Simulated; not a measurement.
Input of a run:

input.yaml

```yaml
crystal:
  lattice:
    - [2.9194, 0.0, 0.0]
    - [-1.4597, 2.5282745638, 0.0]
    - [0.0, 0.0, 4.713]
  atoms:
    - { symbol: Ti, position: [0.3333333333, 0.6666666667, 0.72126] }
    - { symbol: Ti, position: [0.6666666667, 0.3333333333, 0.27874] }
    - { symbol: O, position: [0.0, 0.0, 0.0] }
hamiltonian:
  xc: { exchange: pbe, correlation: pbe, exx: { coeff: 0.25, omega: 0.3 } }
  pseudopotentials: { kind: paw }
  dispersion: d4
kpoints:
  mp_grid: { grid: [5, 5, 3] }
scf:
  occupations: { method: gaussian, width: 0.1 }
  n_extra_bands: 12
output:
  eigenvalues: true
  optics: { e_range: [0, 14], sigma: 0.1 }
```

Potentials or basis: built-in PAW.

Launch:

```console
$ dft run input.yaml --threads 2 --pin off --max-ram 5632MiB --backend cpu --events-out ev --progress --plain --runs-dir out
```

Question: Estimate the band gap on the k mesh.

Answer: None (metal or under the smearing width).

Dielectric function (mean over the directions given):
| energy (eV) | real part | imaginary part |
| --- | --- | --- |
| 0.40 | -137.05 | 0.00 |
| 0.70 | -10.63 | 2.35 |
| 1.00 | 19.29 | 30.14 |
| 1.40 | -8.68 | 12.85 |
| 1.70 | 4.74 | 10.31 |
| 2.10 | -6.69 | 53.02 |
| 2.40 | -6.15 | 12.79 |
| 2.80 | -6.02 | 13.35 |
| 3.10 | 9.93 | 13.39 |
| 3.50 | 2.04 | 12.30 |
| 3.80 | -0.26 | 5.11 |
| 4.20 | 0.03 | 15.05 |
| 4.50 | -1.01 | 24.07 |
| 4.90 | -2.10 | 8.66 |
| 5.20 | 2.73 | 15.12 |
| 5.60 | -6.75 | 7.75 |
| 5.90 | -3.71 | 6.21 |
| 6.30 | -4.66 | 6.54 |
| 6.60 | 0.29 | 3.26 |
| 7.00 | -3.01 | 2.10 |
| 7.30 | -1.59 | 5.43 |
| 7.70 | -1.62 | 2.77 |
| 8.00 | -0.45 | 1.87 |
| 8.40 | -0.45 | 2.19 |
| 8.70 | -0.02 | 2.52 |
| 9.10 | -0.12 | 4.33 |
| 9.40 | 0.40 | 2.01 |
| 9.80 | 0.70 | 2.61 |
| 10.10 | 1.52 | 2.92 |
| 10.50 | 0.75 | 4.99 |
| 10.80 | 0.97 | 4.88 |
| 11.20 | -1.79 | 3.81 |
| 11.50 | -0.92 | 2.00 |
| 11.90 | -0.08 | 2.78 |
| 12.20 | -0.48 | 2.20 |
| 12.60 | -1.04 | 3.45 |
| 12.90 | -0.87 | 1.42 |
| 13.30 | -0.80 | 2.97 |
| 13.60 | -1.96 | 0.55 |
| 14.00 | -1.61 | 1.93 |

Caveat: the k mesh is coarse (spacing up to 0.50 Å⁻¹), so the values aren't converged, least of all with exact exchange; spectra need much finer meshes, so this one isn't converged; independent-particle spectra lack excitons; the intraband (Drude) part of a metal's response may be missing; the dispersion damping was fitted for another functional or another form of the correction.

Run time: the run behind this (3 atoms in its input) took 25 s (wall time) on 2 threads of Intel Xeon at 2.5 GHz (Skylake/Cascade Lake), with a peak memory of 0.69 GiB. The host was shared, so the time is rough. The program was a development build.
